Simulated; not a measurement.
**Ta3Sb, relaxed**

Aim: in Ta3Sb, a database entry, slightly rescaled, relax cell and atoms, then read levels, charges and fields where it ends.

Program: an electronic-structure code. Level of theory: DFT, PBE, no spin polarisation, plane waves, PAW. These are calculated values, not measurements.

**Measured values to compare with.**

From “Superconducting properties of the spin Hall candidate Ta3Sb with eightfold degeneracy”, 2022, arxiv:2204.13579, for a powder of Ta3Sb at 300 K: lattice constant a 5.274 ± 0.002 Å.

The results are compared with them further down.

## Step 1: The system as given

Symmetry: Pm-3n, No. 223, cubic system. The conventional cell has a = 5.312 Å, b = 5.312 Å, c = 5.312 Å, α = 90.00°, β = 90.00°, γ = 90.00°. Around Ta (site symmetry -4m2) lie 2 Ta at 2.66 Å and 4 Sb at 2.97 Å. Sb (site symmetry m-3) is surrounded by 12 Ta at 2.97 Å.

As a file:

```xyz
8
Lattice="5.3123 0.0000 0.0000 0.0000 5.3123 0.0000 0.0000 0.0000 5.3123" Properties=species:S:1:pos:R:3 pbc="T T T"
Ta    1.3281    0.0000    2.6562
Ta    2.6562    3.9842    0.0000
Ta    3.9842    0.0000    2.6562
Ta    2.6562    1.3281    0.0000
Ta    0.0000    2.6562    3.9842
Ta    0.0000    2.6562    1.3281
Sb    0.0000    0.0000    0.0000
Sb    2.6562    2.6562    2.6562
```

It starts from an earlier solution of the starting cell (checkpoint.read).

## Step 2: The walk to rest

input.yaml

```yaml
crystal:
  lattice:
    - [5.31233249, 0.0, 0.0]
    - [0.0, 5.31233249, 0.0]
    - [0.0, 0.0, 5.31233249]
  atoms:
    - { symbol: Ta, position: [0.25, 0.0, 0.5] }
    - { symbol: Ta, position: [0.5, 0.75, 0.0] }
    - { symbol: Ta, position: [0.75, 0.0, 0.5] }
    - { symbol: Ta, position: [0.5, 0.25, 0.0] }
    - { symbol: Ta, position: [0.0, 0.5, 0.75] }
    - { symbol: Ta, position: [0.0, 0.5, 0.25] }
    - { symbol: Sb, position: [0.0, 0.0, 0.0] }
    - { symbol: Sb, position: [0.5, 0.5, 0.5] }
  symmetry: { tolerance: 0.0003 }
kpoints:
  mp_grid: { grid: [7, 7, 7], shift: [0, 0, 0] }
magnetization:
  spin_polarized: false
scf:
  occupations: { method: fermi_dirac }
  lower_state_search: "off"
hamiltonian:
  pseudopotentials: { kind: paw }
  xc: pbe
basis:
  ecutwfc: 420
  fft_grid_basis: typed
relax:
  max_steps: 80
  cell: { p_target: 0.0 }
  f_tol: 0.03
output:
  forces: true
  stress: true
  eigenvalues: true
  bader: true
  populations: true
  elf: true
  write_potential: true
  volumetric_format: npy
  dos:
    e_range: [-12, 8]
    de: 0.05
    projected: { site_lists: { Sb: [Sb], Ta: [Ta] } }
checkpoint:
  read: saved_state
```

Command:

```bash
$ dft run input.yaml --threads 2 --pin off --max-ram 3584MiB --backend cpu --events-out ev --progress --plain --runs-dir out
```

Output (excerpt; [...] marks lines left out):

```text
Warning: checkpoint.read: basis.xc_grid differs: saved 1, current 2 (points along each axis for each point of the dense box; where the key is left out runs that use forces, runs that use the stress, dielectric runs by a finite field, finite-displacement phonons, runs of [...]
Warning: RAYON_NUM_THREADS=2 ignored (pool sized by the plan → 2); use --threads N
[...]
Pseudopotentials: kind: paw
Pseudopotential: Ta, paw, valence charge 13, recommended cutoff 420 eV (normal), Ta.paw
Pseudopotential: Sb, paw, valence charge 15, recommended cutoff 420 eV (normal), Sb.paw
Functional definition: PBE
[...]
Crystal: 8 atoms, lattice volume = 149.919 Å³
Basis set: ecut = 420 eV, 2945 PW (Γ), exchange–correlation on 72×72×72 points (8 copies of the dense FFT grid, shifted against one another)
Bands: 65, of which v1, the nominal top of the filled ones, is band 54 counted from 1 (53 counted from 0)
Symmetry: 48 space group operations
Space group: Pm-3n (ITA 223), of the structure as read, at distance tolerance 1.6e-3 Å
k-points: 20 of 343
[...]
SCF iter   1: F=—  HF=-72563.295938 eV  |F-HF|=—  |Δ(HF+E_count)|=         —  Δρ=2.00e-3  dr2=3.89e-3  ethr=3.56e-6  ⟨swp⟩=2.5  Hψ=7710  notcnv=0
[...]
relax step   1: F+E_penalty+E_count = -72563.29502188 eV  Δ(F+E_penalty+E_count) = +0.000e0 eV  max|allowed force component| = 1.091e-17 eV/Å  Δτ_max = 0.0000 Å  P = -1.472 GPa  Ω = 149.919 Å³  (5 SCF iters, dr2 threshold 1.00e-7 eV, accepted)
[...]
relax step   3: F+E_penalty+E_count = -72563.30100934 eV  Δ(F+E_penalty+E_count) = -5.987e-3 eV  max|allowed force component| = 2.139e-17 eV/Å  Δτ_max = 0.0000 Å  P = -0.069 GPa  Ω = 148.772 Å³  energy of the carried Pulay correction = +4.397e-4 eV  (8 SCF iters, accepted)
[...]
relax step   4: F+E_penalty+E_count = -72563.30104260 eV  Δ(F+E_penalty+E_count) = -3.325e-5 eV  max|allowed force component| = 2.299e-17 eV/Å  Δτ_max = 0.0000 Å  P = +0.001 GPa  Ω = 148.716 Å³  energy of the carried Pulay correction = +4.612e-4 eV  (4 SCF iters, dr2 threshold 1.18e-8 eV, accepted)
[...]
```

## Step 3: The output, continued: semilocal partner

Output, continued:

```text
iter 1 solved again at ethr=2.59e-8 eV; its pass at ethr=3.10e-3 eV (dr2=2.79e-5 eV) is discarded
SCF iter   1: F=—  HF=-72563.300452 eV  |F-HF|=—  |Δ(HF+E_count)|=         —  Δρ=1.57e-5  dr2=4.29e-8  ethr=2.59e-8  ⟨swp⟩=4.2  Hψ=9038  notcnv=0
preconditioner: auto → Kerker (q_TF=auto, 2.587 Å⁻¹)  [metal: Δε(μ)=0.080 eV  Ē_g=5.721 eV  σ=0.100 eV  W_gap=0.20  n_scr=32 (ndim 8)  ℏωp=19.3 eV  f_vac=0.000  D(μ)=3.02/eV (n_scr^D=18)]
SCF iter   2: F=—  HF=-72563.300520 eV  |F-HF|=—  |Δ(HF+E_count)|=   6.78e-5  Δρ=8.02e-6  dr2=1.09e-8  ethr=3.97e-11  ⟨swp⟩=2.4  Hψ=2392  notcnv=0
SCF iter   3: F=—  HF=-72563.300520 eV  |F-HF|=—  |Δ(HF+E_count)|=   1.69e-8  Δρ=6.08e-7  dr2=1.02e-10  ethr=1.01e-11  ⟨swp⟩=2.0  Hψ=2190  notcnv=0
SCF iter   4: F=-72563.300520 eV  HF=-72563.300520 eV  |F-HF|=2.91e-11  |Δ(HF+E_count)|=  8.73e-11  Δρ=1.68e-7  dr2=1.60e-11  ethr=1.00e-12  ⟨swp⟩=8.6  Hψ=6161  notcnv=0
SCF 5 converged in 4 iterations: F = -72563.300520 eV  dr2 = 1.60e-11
relax step   5: F+E_penalty+E_count = -72563.30051995 eV  Δ(F+E_penalty+E_count) = +5.226e-4 eV  max|allowed force component| = 4.438e-17 eV/Å  Δτ_max = 0.0000 Å  P = -0.001 GPa  Ω = 148.716 Å³  stress off target by 1.07e-3 GPa  SCF on the basis re-selected at this cell (its energy is not comparable with the rows above)  (4 SCF iters)
basis re-selected at this cell: Δ(F+E_penalty+E_count) = +5.226e-4 eV, ΔP = -0.002 GPa vs the last step (what re-selecting the basis moved, of the pressure what is left beyond the Pulay correction that the steps carried, after the strain that the cell walked since its last selection, with what the two solves' SCF thresholds leave and, on support functions, any second-order correction that the steps lacked; it is no measure of the basis error at this ecutwfc). This SCF's stress stands 1.07e-3 GPa from its target on what of the cell is left free (relax.cell.stress_tol is 5.00e-2 GPa) and its largest allowed force component is 4.44e-17 eV/Å (relax.f_tol is 3.00e-2 eV/Å): within both
SCF converged after 4 iterations
Free energy (F): -72563.300520 eV
Harris-Foulkes:  -72563.300520 eV  (|F-HF|=2.91e-11)
Internal energy: -72563.191118 eV  (E = F + TS)
E sigma→0 (E₀):  -72563.245819 eV
Entropy (-TS):   -0.109402 eV (-13.675 meV/atom)
Fermi energy:    18.419040 eV
--- Per-component energies (eV) ---
  E_band       = -777.153010
  E_kinetic    = 2618.913852
  E_local      = -5745.092317  (includes V_loc(G=0)·N_el)
  E_nonlocal   = 820.435694
  E_hartree    = 2316.961028
  E_xc         = -1591.062763
  E_vxc        = -1421.979098  (∫ρ·V_xc dr)
  E_paw        = -59540.182448  (= ΣΔE_a)
  E_vpaw       = -1683.353970  (= ΣTr[D̂ρ^β])
  E_aug_tail   = 0.000883  (compensation charges beyond the density's cutoff)
  E_ewald      = -11443.165046
  E_smearing   = -0.109402  (= −TS)
  E_closure    = -0.000000  (closes the sum)
  Σ components = -72563.300520   (vs F -72563.300520, Δ=0.00e0)
--- Forces (eV/Å), atoms counted from 1 ---
  atom   1  Ta    -0.00000000    -0.00000000    -0.00000000
  atom   2  Ta    -0.00000000    -0.00000000    -0.00000000
  atom   3  Ta     0.00000000     0.00000000     0.00000000
  atom   4  Ta     0.00000000     0.00000000     0.00000000
  atom   5  Ta     0.00000000     0.00000000    -0.00000000
  atom   6  Ta    -0.00000000    -0.00000000     0.00000000
  atom   7  Sb     0.00000000     0.00000000     0.00000000
  atom   8  Sb     0.00000000    -0.00000000     0.00000000
  max |Σ_I F_I| component: 1.73e-17 eV/Å
--- Stress (GPa, compression-positive) ---
       -0.001072      -0.000000      -0.000000
       -0.000000      -0.001072      -0.000000
       -0.000000      -0.000000      -0.001072
  P = ⅓ Tr σ = -0.0011 GPa (-0.011 kbar)
--- Band table (eV; the first three rows and the last of 20) ---
  k-point 0: bands = ["-49.2123", "-49.1835", "-49.1835", "-49.0673", "-49.0673", "-49.0673", "-16.4746", "-16.4746", "-16.3508", "-15.9431", "-15.9431", "-15.9431", "-15.6511", "-15.6511", "-15.6511", "-15.6378", "-15.6378", "-15.6378", "-15.5586", "-15.5586", "-15.5586", "-14.9008", "-14.9008", "-14.9008", "-10.9058", "-10.9058", "-10.8962", "-10.8962", "-10.8822", "-10.8822", "-10.8822", "-10.8808", "-10.8808", "-10.8808", "6.4862", "7.9902", "13.4064", "13.4064", "13.4064", "13.9481", "13.9481", "13.9481", "14.4713", "14.4713", "15.2896", "15.8525", "15.8525", "15.8525", "16.7283", "17.3644", "17.3644", "17.3644", "18.1018", "18.1018", "18.4662", "21.0518", "21.0518", "21.0537", "21.0537", "21.0537", "22.3479", "22.3479", "22.5933", "22.5933", "22.5933"]
  k-point 1: bands = ["-49.2095", "-49.1845", "-49.1791", "-49.0735", "-49.0673", "-49.0673", "-16.4719", "-16.4413", "-16.3215", "-15.9412", "-15.9412", "-15.9259", "-15.6749", "-15.6749", "-15.6526", "-15.6466", "-15.6102", "-15.6102", "-15.5635", "-15.5635", "-15.5632", "-14.9840", "-14.9010", "-14.9010", "-10.9054", "-10.9046", "-10.8966", "-10.8961", "-10.8833", "-10.8833", "-10.8821", "-10.8812", "-10.8812", "-10.8809", "6.5952", "7.9631", "13.2024", "13.4002", "13.4416", "13.4416", "13.9992", "13.9992", "14.5605", "14.8424", "15.6394", "15.8897", "15.8897", "15.9349", "16.7769", "17.3477", "17.3477", "17.3571", "18.1123", "18.1126", "18.7913", "20.4112", "20.9147", "20.9147", "21.1482", "21.1607", "21.9895", "22.0958", "22.1264", "22.3149", "22.3149"]
  k-point 2: bands = ["-49.2035", "-49.1875", "-49.1651", "-49.0907", "-49.0673", "-49.0673", "-16.4642", "-16.4265", "-16.1553", "-15.9372", "-15.9372", "-15.8802", "-15.6939", "-15.6933", "-15.6933", "-15.6338", "-15.5875", "-15.5875", "-15.5761", "-15.5701", "-15.5701", "-15.2124", "-14.9016", "-14.9016", "-10.9041", "-10.9020", "-10.8973", "-10.8958", "-10.8867", "-10.8867", "-10.8820", "-10.8812", "-10.8812", "-10.8811", "6.8918", "7.8624", "12.6918", "12.7055", "13.4950", "13.4950", "14.1629", "14.1629", "15.0094", "15.5673", "16.0092", "16.0092", "16.0614", "16.1107", "16.9075", "17.2070", "17.2070", "17.3210", "17.9564", "18.0108", "19.5590", "19.7437", "20.6549", "20.6549", "20.9640", "21.2097", "21.6174", "21.6183", "21.7368", "21.7368", "21.7683"]
  k-point 19: bands = ["-49.1471", "-49.1432", "-49.1432", "-49.1171", "-49.1171", "-49.1147", "-15.9164", "-15.9157", "-15.9157", "-15.8818", "-15.8721", "-15.7612", "-15.7612", "-15.7031", "-15.6663", "-15.6432", "-15.6432", "-15.6105", "-15.6105", "-15.5969", "-15.5969", "-15.5023", "-15.4985", "-15.4985", "-10.8958", "-10.8958", "-10.8958", "-10.8958", "-10.8902", "-10.8902", "-10.8895", "-10.8891", "-10.8881", "-10.8881", "8.0306", "8.0505", "12.5753", "12.8428", "12.8428", "13.4640", "13.4640", "13.8029", "16.1052", "16.2174", "16.2174", "16.5830", "16.5830", "16.7834", "17.9415", "17.9415", "18.0639", "18.0895", "18.0895", "18.0947", "18.2578", "18.2578", "18.4726", "18.4726", "20.8773", "20.9401", "20.9401", "21.1626", "21.4073", "21.5352", "21.5352"]
--- Relaxed structure (4 steps of the walk, 3 accepted, 1 SCFs on fresh bases) ---
  F+E_penalty+E_count = -72563.30051995 eV   max|allowed force component| = 4.438e-17 eV/Å   (the final SCF, on the basis selected at the relaxed cell)
  cell:  # Å, volume = 148.7163 Å³
    - [5.2980918460573285, 1.6049416203226964e-34, -6.419766481290786e-35]
    - [6.419766481290786e-35, 5.2980918460573285, -1.6049416203226965e-35]
    - [-3.209883240645393e-35, -4.81482486096809e-35, 5.2980918460573285]
  atoms:
    - { symbol: Ta, position: [0.25, -2.687771910900865e-35, 0.5] }
    - { symbol: Ta, position: [0.5, 0.75, -4.72056537589614e-36] }
    - { symbol: Ta, position: [0.75, 1.8817353729665985e-35, 0.5] }
    - { symbol: Ta, position: [0.5, 0.25, 1.3217583052509203e-36] }
    - { symbol: Ta, position: [-5.01560071188965e-37, 0.5, 0.75] }
    - { symbol: Ta, position: [-5.015600711889643e-37, 0.5, 0.25] }
    - { symbol: Sb, position: [-1.4928788001271542e-36, 1.3984674926092314e-36, 1.3217583052509195e-36] }
    - { symbol: Sb, position: [0.5, 0.5, 0.5] }
--- Löwdin populations: 8 sites ---
  site symbol       q [e]
     0     Ta     12.9350
     1     Ta     12.9350
     2     Ta     12.9350
     3     Ta     12.9350
     4     Ta     12.9350
     5     Ta     12.9350
     6     Sb     14.8113
     7     Sb     14.8113
  spilling = 0.007103 (of n_electrons = 108.000000)
--- Bader charges: 8 sites ---
  site symbol  charge [e]  shift [e]
     0     Ta      0.3102     0.0000
     1     Ta      0.3102     0.0000
     2     Ta      0.3102     0.0000
     3     Ta      0.3102     0.0000
     4     Ta      0.3102     0.0000
     5     Ta      0.3102     0.0000
     6     Sb     -0.9305     0.0000
     7     Sb     -0.9306     0.0000
  estimated error of the sums over rays = 4.4e-4 e
```

Run time: 64 s. Hardware: 2 threads of an Arm CPU, shared host; peak memory 0.52 GiB.

Step by step:

```csv
step,energy from step 1 (eV/cell),largest force component (eV/Å),pressure (GPa),volume (Å³)
1,0.0000,0.0000,-1.47,149.92
2x,0.0609,0.0000,5.51,144.63
3,-0.0060,0.0000,-0.07,148.77
4,-0.0060,0.0000,0.00,148.72
5,-0.0055,0.0000,0.00,148.72
```

Step 1 is the start. Step 5 repeats the geometry before on a plane-wave basis chosen anew for that cell, so the energy can jump there without any move; the table keeps such jumps. 1 step was tried and not accepted (marked x).

| input's cell | before | after | change |
| --- | --- | --- | --- |
| a (Å) | 5.312 | 5.298 | -0.3 % |
| b (Å) | 5.312 | 5.298 | -0.3 % |
| c (Å) | 5.312 | 5.298 | -0.3 % |
| volume (Å³/atom) | 18.74 | 18.59 | -0.8 % |

## Step 4: Total and projected density of states

States per cell by energy window, from dos.tsv and pdos.tsv (tetrahedra; eV from the Fermi level):

```csv
from,to,total,Sb p,Ta s,Ta d
-7.0,-6.0,2.84,1.07,0.99,0.65
-6.0,-5.0,2.02,0.82,0.51,0.61
-5.0,-4.0,5.90,2.71,0.52,2.55
-4.0,-3.0,2.51,0.74,0.23,1.49
-3.0,-2.0,7.52,0.53,0.63,6.08
-2.0,-1.0,7.03,0.39,0.31,5.98
-1.0,0.0,8.18,0.32,0.32,7.08
0.0,1.0,3.42,0.13,0.07,2.97
1.0,2.0,4.92,0.22,0.29,3.92
```

The bands computed are complete only to about 3.1 eV above the Fermi level.

## Step 5: How the electrons are shared

Gathered by element (positive charge: electrons given up): Löwdin charges also hold the electrons that the projection spills.

```csv
element,atoms,Bader charge (e),Bader volume (Å³),Löwdin charge (e)
Ta,6,+0.31,17.4,+0.06
Sb,2,-0.93,22.0,+0.19
```

The Löwdin projection spills 0.7 % of the electrons and depends on the orbitals chosen; where it disagrees with Bader's partition, neither is an observable.

## Step 6: Fields in real space

Maps in the plane spanned by b and c at height 0.000 along a (axes of the input's cell), one cell: b runs left to right (16 points from zero), c bottom to top (16 points), 90° apart. Inside the augmentation spheres the fields are the smooth ones.

Valence density. Ten steps from '0' (0.21 e/Å³) to '9' (23.30 e/Å³), finer at the low end (step k begins (100^(k/10) - 1)/99 of the way up):
```
8731001222100137
4321002454200123
2110014666410011
0000025656520000
0000014666410000
0000002454200000
1100001222100001
1100000111000001
1100001222100001
0000002454200000
0000014666410000
0000025656520000
2110014666410011
4321002454200123
8731001222100137
9842000111000248
```

ELF. Ten even steps from '0' (0.00) to '9' (0.73):
```
0034632454236430
2345414999414543
4456229959922654
6665239505932566
5566328858823665
5567524898425765
5557753454357755
5557875555578755
5557753454357755
5567524898425765
5566328858823665
6665239505932566
4456229959922654
2345414999414543
0034632454236430
0024655555556420
```

Atoms within 0.2 Å of the plane, in fractions of b and c: Ta at (0.50, 0.75), Ta at (0.50, 0.25), Sb at (0.00, 0.00).

## Step 7: Summary of results

| quantity | value |
| --- | --- |
| moves | 2 |
| energy gained | 0.8 meV/atom |
| largest move | 0.00 Å |
| space group (0.01 Å), before / after | Pm-3n / Pm-3n |
| cell | a = 5.298 Å, b = 5.298 Å, c = 5.298 Å, α = 90.00°, β = 90.00°, γ = 90.00° |
| volume | 18.59 Å³/atom (-0.8 %) |
| pressure at the end | 0.00 GPa |
| formation energy (elements from separate runs) | -0.10 eV/atom |
| character | metal |
| density of states, mean within 0.25 eV of the Fermi level | 2.4 per eV per cell |
| Bader charges | Ta +0.31, Sb -0.93 e |

**Reading.** The volume shrank by 0.8 %, and the atoms end where they began within the cell. The run held to 48 symmetry operations, so a lower structure without them is not ruled out. The cell is metallic; within 0.25 eV of the Fermi level the density of states averages 2.4 per eV per cell, mostly Ta d (91 %). Ta loses most charge (+0.31 e on average) and Sb gains most (-0.93 e). Set against separate runs on the elements (Ta bcc, Sb A7 rhombohedral), it forms at -0.10 eV per atom, a bound cell by that test.

A measured lattice constant a of Ta3Sb is 5.274 Å (300 K; powder; “Superconducting properties of the spin Hall candidate Ta3Sb with eightfold degeneracy”, 2022, arxiv:2204.13579); the calculated 5.298 Å misses it by +0.5 %. The calculation has no thermal expansion or zero-point motion, which count for tenths of a per cent.
